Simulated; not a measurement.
Crystal: NiSb (Breithauptite).

```
CELL_PARAMETERS angstrom
3.92800 0.00000 0.00000
-1.96400 3.40175 0.00000
0.00000 0.00000 5.12000
ATOMIC_POSITIONS crystal
Sb 0.66667 0.33333 0.75000
Sb 0.33333 0.66667 0.25000
Ni 0.00000 0.00000 0.50000
Ni 0.00000 0.00000 0.00000
```

Base run:

```yaml
Program: an electronic-structure code
Functional: LDA
Potentials_or_basis: all-electron LAPW, scalar-relativistic
Cutoff: 270 eV (chosen from the basis error)
Basis_error_allowed: 0.002 eV/atom
k_mesh: 8 × 8 × 5
Occupations: fermi-dirac, width 0.05 eV
Spin: collinear spin, ferromagnetic start
Starting_moments: "[0.0, 0.0, 1.0, 1.0] μB"
```

Its results: pressure -5.5 GPa; net moment 0.00 μB per cell.

Problem. The run is repeated on the same cell with these changes: functional from LDA to r2SCAN. What comes out?

Solution. Pressure 0.1 GPa; net moment 0.00 μB per cell.

Caveats: the starting moments weren't kept.

Wall times with 4 atoms in the input: LDA band structure, 30 s; r2SCAN band structure, 46 s. They ran on 4 threads of Arm Neoverse V1. Each time covers all that its run computed. The hosts were shared, so the times are rough. The program was a development build.
